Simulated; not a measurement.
**TiS under changes of volume**

One of the cells (14.870 Å³/atom); the others are scaled copies at fixed shape and fractional positions:

```
Ti S
1.0
     3.26717    0.00000    0.00000
    -1.63359    2.82945    0.00000
     0.00000    0.00000    3.21706
Ti S
1 1
Direct
  0.66667 0.33333 0.00000
  0.00000 0.00000 0.50000
```

The cell comes from a database or a generator and needn't be the stable form of this composition.

* Program: an electronic-structure code
* Functional: PBE0
* Potentials or basis: built-in PAW
* Cutoff: 420 eV (not typed: the program's choice for these potentials)
* k mesh: 6 × 6 × 4
* Occupations: fermi-dirac, width 0.05 eV
* Spin: no spin polarisation

```csv
volume (Å³/atom),energy over the lowest point (meV/atom),pressure (GPa)
13.978,8.81,6.1
14.275,1.16,2.4
14.572,0.00,-1.0
14.870,?,?
15.167,14.87,-6.8
15.465,29.78,-9.2
15.762,49.00,-11.4
```

**Question.** What does the run at 14.870 Å³/atom give?

**Answer.** Energy over the lowest point 4.76 meV/atom; pressure -4.1 GPa.

Worked out: A Birch-Murnaghan fit of order 3 (a polynomial in V^(-2/3)) to the other rows has its minimum at 14.48 Å³/atom with B0 = V·E''(V) = 160 GPa and B' = 4.0 at fixed shape and positions, which overstates the stiffness. It gives 4.78 meV/atom at 14.870 Å³/atom, against the run's 4.76, and -dE/dV = -4.1 GPa, against -4.1.

Energies are extrapolated to zero smearing.

Caveats: all runs use coarse meshes; the PAW data sets come from PBE, with cores solved anew for the run's functional, which leaves a small shift of forces and pressure; the thresholds are loose for stress.

Run times: 7 timed runs behind this (PBE0 single point; inputs of 2 atoms) took 13 to 32 s of wall time each (median 14 s), on 2 threads of Intel Xeon Platinum 8488C (Sapphire Rapids). Launch command: `dft run input.yaml --threads 2 --pin off --max-ram 5632MiB --backend cpu --events-out ev --progress --plain --runs-dir out`. The hosts were shared with other jobs. The program was a development build.
